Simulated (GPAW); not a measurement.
# HfS2 (P-3m1) in GPAW: notebook

Aim: see how the results for HfS2 move with the level of theory and the settings. Levels: vdW-DF2, PBEint, BLYP. Tasks: equation of state, band structure.

Everything below comes from runs of GPAW 26.7.0. Logs are shortened: lines on timing, memory, paths and dates and some standing lists are left out, and cuts for length are marked. The log counts tension as positive stress, the text compression.

**Measured values to compare with.**

From “Stress-Tuned Optical Transitions in Layered 1T-MX2 (M= Hf, Zr, Sn; X= S, Se) Crystals”, 2022, arxiv:2210.12074, for a bulk crystal of HfS2: band gap 1.96 eV (indirect).

The runs below are set against these values where they give the same quantity.

## 1. Starting point

It takes space group P-3m1 (No. 164, trigonal). Conventional cell: a = 3.640 Å, b = 3.640 Å, c = 6.056 Å, α = 90.00°, β = 90.00°, γ = 120.00°. Hf (site symmetry -3m) has 6 S at 2.54 Å as nearest neighbours. Around S (site symmetry 3m) lie 3 Hf at 2.54 Å.

The cell is a database's computed one.

## 2. Equation of state, vdW-DF2

run.py reads:

```python
from ase.eos import EquationOfState
from ase.io import Trajectory, read
from ase.units import GPa
from gpaw import GPAW, PW

atoms = read('POSCAR')

traj = Trajectory('eos.traj', 'w')
volumes, energies = [], []
for x in [0.94, 0.96, 0.98, 1.0, 1.02, 1.04, 1.06]:
    a = atoms.copy()
    a.set_cell(atoms.cell * x**(1 / 3), scale_atoms=True)
    calc = GPAW(mode=PW(600),
                xc={'name': 'vdW-DF2', 'backend': 'libvdwxc'},
                kpts={'size': (6, 6, 3), 'gamma': True},
                occupations={'name': 'fermi-dirac', 'width': 0.05},
                nbands=24,
                convergence={'density': 1e-05, 'energy': 1e-05},
                maxiter=150,
                txt=f'eos-{x:.2f}.txt')
    a.calc = calc
    energies.append(a.get_potential_energy(force_consistent=True))
    volumes.append(a.get_volume())
    calc.write(f'eos-{x:.2f}.gpw')
    traj.write(a)
    print(f'{x:.2f} {volumes[-1]:10.4f} A^3 {energies[-1]:14.6f} eV', flush=True)

v0, e0, B = EquationOfState(volumes, energies, eos='birchmurnaghan').fit()
print(f'V0 = {v0:.4f} A^3, E0 = {e0:.6f} eV, B0 = {B / GPa:.2f} GPa')
```

POSCAR reads:

```
HfS2
1.0
    3.6396641800      0.0000000000      0.0000000000
   -1.8198320900      3.1520416411      0.0000000000
    0.0000000000      0.0000000000      6.0555624700
Hf S
1 2
Direct
    0.0000000000      0.0000000000      0.0000000000
    0.3333333333      0.6666666667      0.2360479500
    0.6666666667      0.3333333333      0.7639520500
```

Potentials or basis: GPAW PAW data sets (gpaw-data 1.2.1), pw.

The run is started by

```bash
$ OMP_NUM_THREADS=1 python run.py
```

The program printed:

```text
__  _  _
 | _ |_)|_||  |
 |__||  | ||/\| - 26.7.0

Input parameters:
  mode=PW(ecut=600.0),
  convergence={'density': 1e-05, 'energy': 1e-05},
  kpts=MonkhorstPack(size=(6, 6, 3), gamma=True),
  maxiter=150,
  nbands=24,
  occupations=Occupations(name='fermi-dirac', width=0.05),
  xc=XC(name='vdW-DF2', backend='libvdwxc')

Diagonalizing LCAO Hamiltonian
Converting LCAO to pw mode

            S

         S

       Hf

Atoms  # Å, Bohr magnetons
|   | symbol |         x |        y |        z |    initial magnetic moments |
|---|--------|-----------|----------|----------|-----------------------------|
| 0 |     Hf |  0.000000 | 0.000000 | 0.000000 | ( 0.0000,  0.0000,  0.0000) |
| 1 |      S | -0.000000 | 2.058464 | 1.400223 | ( 0.0000,  0.0000,  0.0000) |
| 2 |      S |  1.782682 | 1.029232 | 4.531721 | ( 0.0000,  0.0000,  0.0000) |

Unit cell  # Å
| periodic |         x |        y |        z |  lengths |     angles |
|----------|-----------|----------|----------|----------|------------|
|      yes |  3.565364 | 0.000000 | 0.000000 | 3.565364 |  90.000000 |
|      yes | -1.782682 | 3.087696 | 0.000000 | 3.565364 |  90.000000 |
|      yes |  0.000000 | 0.000000 | 5.931945 | 5.931945 | 120.000000 |

Number of symmetries: 12
Symmetry operations  # r_c * U_cc + t_c -> r_c
|    | kind |            matrix            |
|----|------|------------------------------|
|  0 |  σ   |  1, 1, 0,  0,-1, 0,  0, 0, 1 |
|  1 |  S6  |  1, 1, 0, -1, 0, 0,  0, 0,-1 |
|  2 |  E   |  1, 0, 0,  0, 1, 0,  0, 0, 1 |
|  3 |  C2  |  1, 0, 0, -1,-1, 0,  0, 0,-1 |
|  4 |  C2  |  0, 1, 0,  1, 0, 0,  0, 0,-1 |
|  5 |  C3  |  0, 1, 0, -1,-1, 0,  0, 0, 1 |
|  6 |  S6  |  0,-1, 0,  1, 1, 0,  0, 0,-1 |
|  7 |  σ   |  0,-1, 0, -1, 0, 0,  0, 0, 1 |
|  8 |  σ   | -1, 0, 0,  1, 1, 0,  0, 0, 1 |
|  9 |  i   | -1, 0, 0,  0,-1, 0,  0, 0,-1 |
| 10 |  C3  | -1,-1, 0,  1, 0, 0,  0, 0, 1 |
| 11 |  C2  | -1,-1, 0,  0, 1, 0,  0, 0,-1 |

BZ-sampling:
  Number of BZ points: 108
  Number of IBZ points: 17

  Monkhorst-Pack size: [6, 6, 3]
  Monkhorst-Pack shift: [0.08333333333333333, 0.08333333333333333, 0.0]

K-points  # in reciprocal-cell coordinates
|     |                                coordinates |     weight |
|-----|--------------------------------------------|------------|
|   0 | (  0.00000000,   0.00000000,   0.00000000) | 0.00925926 |
|   1 | (  0.00000000,   0.00000000,   0.33333333) | 0.01851852 |
|   2 | (  0.16666667,   0.00000000,  -0.33333333) | 0.05555556 |
|   3 | (  0.16666667,   0.00000000,   0.00000000) | 0.05555556 |
|   4 | (  0.16666667,   0.00000000,   0.33333333) | 0.05555556 |
|   5 | (  0.33333333,  -0.16666667,   0.00000000) | 0.05555556 |
|   6 | (  0.33333333,  -0.16666667,   0.33333333) | 0.11111111 |
|   7 | (  0.33333333,   0.00000000,  -0.33333333) | 0.05555556 |
|   8 | (  0.33333333,   0.00000000,   0.00000000) | 0.05555556 |
|   9 | (  0.33333333,   0.00000000,   0.33333333) | 0.05555556 |
| ... |                                            |            |
|  16 | (  0.50000000,   0.50000000,   0.33333333) | 0.05555556 |

Plane wave coefficients: 2208
Cutoff: 600.0 eV

Spin-components: 1 (collinear spins)
Bands:           24
Projectors:      16
Spin-degeneracy: 2
Datatype:        complex128

Parallelization:
  kpt:    1
  domain: 1
  band:   1

Density:
  Valence electrons: 24.0
  Components: 1
  Grid points: [21 21 35]
  Charge: 0.0  # |e|

Potential:
  Grid points: [21 21 35]

species:
  Hf:
    name:    Hafnium
    Z:       72.0
    valence: 12
    core:    60
    charge:  0.0  # [|e|]
    compensation charges:
      type: gauss
      rc: 0.41  # [Å]
      lmax: 2
    cutoffs:
      filter: 2.36  # [Å]
      core: 4.02  # [Å]
    projectors
    | kind |    occ | energy [eV] | rcut [Å] |
    |------|--------|-------------|----------|
    |   5s |  2.000 |     -66.831 |    1.397 |
    |   6s |  2.000 |      -5.097 |    1.397 |
    |   5p |  6.000 |     -35.599 |    1.307 |
    |   6p |  0.000 |      -1.401 |    1.307 |
    |   5d |  2.000 |      -2.699 |    1.334 |
    |    d |        |      24.513 |    1.334 |

    Using partial waves for Hf as LCAO basis

  S:
    name:    Sulfur
    Z:       16.0
    valence: 6
    core:    10
    charge:  0.0  # [|e|]
    compensation charges:
      type: gauss
      rc: 0.24  # [Å]
      lmax: 2
    cutoffs:
      filter: 1.77  # [Å]
      core: 1.66  # [Å]
    projectors
    | kind |    occ | energy [eV] | rcut [Å] |
    |------|--------|-------------|----------|
    |   3s |  2.000 |     -17.254 |    0.974 |
    |   3p |  4.000 |      -7.008 |    0.979 |
    |    s |        |       9.957 |    0.974 |
    |    p |        |      20.203 |    0.979 |
    |    d |        |       0.000 |    0.900 |

    Using partial waves for S as LCAO basis

Reference energy: -431601.355070  # eV

eigensolver:
  PPCG
  Converge bands: occupied
  niter=2

density mixing:
  MSR1-Mixer
  Pratt-step length: 0.05
  Maximum mixing coefficient: 0.75
  Old densities: 10
  SVD Regularization: 0.005
  Good broyden scale: 1.0
  Trust region scale: 1.0
  Backstep threshold: 4.0
  History deletion threshold: 6.0
  Fourier metric: weight=20.0, sigma=0.015

occupation numbers:
  Fermi-Dirac:
    width: 0.0500  # eV

poisson solver:
  ecut: 4800.0  # eV

xc functional:
  name: vdW-DF2 with libvdwxc
  Mode: serial
  Semilocal: GGA_X_RPW86+LDA_C_PW with 2 nearest neighbor stencil
  Local blocksize: 42 x 42 x 70
  PAW datasets: PBE

convergence criteria:
- Maximum integral of absolute [dens]ity change: 1e-05 electrons / valence electron
- Maximum [total energy] change in last 3 cyles: 1e-05 eV / valence electron
- Maximum integral of absolute [eigenst]ate change: 4e-08 eV^2 / valence electron
maximum number of iterations: 150

SCF iterations
|iter     | |      energy | eigst |  dens |
|---------|-|-------------|-------|-------|
|iter:   1| | -235.525935 | +0.02 |       |
|iter:   2| | -235.268770 | -1.85 | -0.96 |
|iter:   3| | -234.454633 | -1.22 | -1.01 |
|iter:   4| | -234.471578 | -2.42 | -1.58 |
|iter:   5| | -234.473419 | -3.21 | -1.82 |
|iter:   6| | -234.476281 | -3.34 | -2.05 |
|iter:   7| | -234.476318 | -5.03 | -3.09 |
|iter:   8| | -234.476323c| -6.09 | -3.61 |
|iter:   9| | -234.476324c| -7.36 | -4.33 |
|iter:  10| | -234.476324c| -7.77c| -5.11c|

Converged in 10 steps
Energy contributions relative to reference atoms: (reference = -431601.355070)

Energy contributions:
  Kinetic:          42.388099
  Coulomb:         -41.068196
  Zero:             -0.494537
  External:          0.000000
  Xc:             -235.301689
  Entropy:          -0.000000
  Spinorbit:         0.000000
  ----------------------------
  Free energy:    -234.476324
  Extrapolated:   -234.476324

dipole moment: (-6.479888, -11.223495, -21.562081)  # |e|*Ang

Fermi level: 6.087
Eigenvalues  # (at kpt = [0.000, 0.000, 0.000])
| band index |      eig [eV] | occ [0-2] |
|------------|---------------|-----------|
|          0 |       -56.339 |     2.000 |
|        ... |               |           |
|          4 |        -7.809 |     2.000 |
|          5 |        -6.005 |     2.000 |
|          6 |         0.716 |     2.000 |
|          7 |         2.518 |     2.000 |
|          8 |         2.518 |     2.000 |
|          9 |         5.368 |     2.000 |
|         10 |         5.427 |     2.000 |
|         11 |         5.427 |     2.000 |
|         12 |         7.510 |     0.000 |
|         13 |         7.512 |     0.000 |
|         14 |         8.248 |     0.000 |
|         15 |        11.247 |     0.000 |
|         16 |        11.247 |     0.000 |
|         17 |        11.543 |     0.000 |
|         18 |        11.827 |     0.000 |
|         19 |        15.357 |     0.000 |
|        ... |               |           |
|         23 |        20.167 |     0.000 |

Gap: 1.317 eV
Transition (v -> c):
  (s=0, k=0, n=11, [0.00, 0.00, 0.00]) -> (s=0, k=16, n=12, [0.50, 0.50, 0.33])
Direct/indirect transitions are different
Direct gap: 2.020 eV
Transition at: (s=0, k=7, n=11, [0.33, 0.00, -0.33])
# Writing to eos-0.94.gpw (mode='')
```

Wall time 2.1 min (1 thread of Intel Xeon Platinum 8375C at 2.90GHz (Ice Lake), shared host); peak memory 0.28 GiB.

What came out:

```
Equilibrium volume                        : 24.87 Å³/atom (rough: see the caveat)
Bulk modulus at fixed shape and positions : 85 GPa (rough)
```

Energy against volume, from the lowest point:
| volume (Å³/atom) | energy (meV/atom) |
| --- | --- |
| 21.768 | 127.14 |
| 22.231 | 88.46 |
| 22.694 | 57.76 |
| 23.157 | 34.15 |
| 23.620 | 17.03 |
| 24.084 | 5.82 |
| 24.547 | 0.00 |

Caveat: the minimum lies near or beyond the end of the volumes run; the cell was scaled at fixed shape and fractional positions, which overstates the stiffness of a crystal with free parameters, most of all of layers and chains; the PAW data sets were made with another functional, which shifts forces and pressure a little. The run has no spin-orbit coupling, so splittings on Hf are missing.

[end of part 1 of 2]
